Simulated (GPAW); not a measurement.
Crystal: MnIr.

```xyz
2
Lattice="2.7259 0.0000 0.0000 0.0000 2.7259 0.0000 0.0000 0.0000 3.6430" Properties=species:S:1:pos:R:3 pbc="T T T"
Ir    0.0000    0.0000    0.0000
Mn    1.3629    1.3629    1.8215
```

Base run:

- Program: GPAW 26.7.0
- Functional: PBEsol
- Potentials or basis: PAW data sets generated in the run's folder for this functional
- Cutoff: 600 eV
- Basis: pw
- k mesh: 10 × 10 × 7
- Occupations: fermi-dirac, width 0.05 eV
- Spin: collinear spin, ferromagnetic start
- Starting moments: [0.6, 4.0] μB

Its results: pressure -20.1 GPa; net moment 1.53 μB per cell; site moments Ir -0.15; Mn +1.63 μB.

The run is repeated on the same cell with these changes: k mesh from 10 × 10 × 7 to 8 × 8 × 6. What comes out?

Pressure -20.7 GPa; net moment 1.44 μB per cell; site moments Ir -0.16; Mn +1.55 μB.

Caveats: so large a pressure means that the cell lies far from this level's equilibrium, or that cutoff or potentials fall short (some runs).

Not every run made on this cell is shown here.

Wall time of the runs with 2 atoms in the input: PBEsol single point, 1.8 min; PBEsol band structure, 1.8 min. They ran on one thread of Arm Neoverse V2. This isn't a like-for-like benchmark. The hosts were shared, so the times are rough.
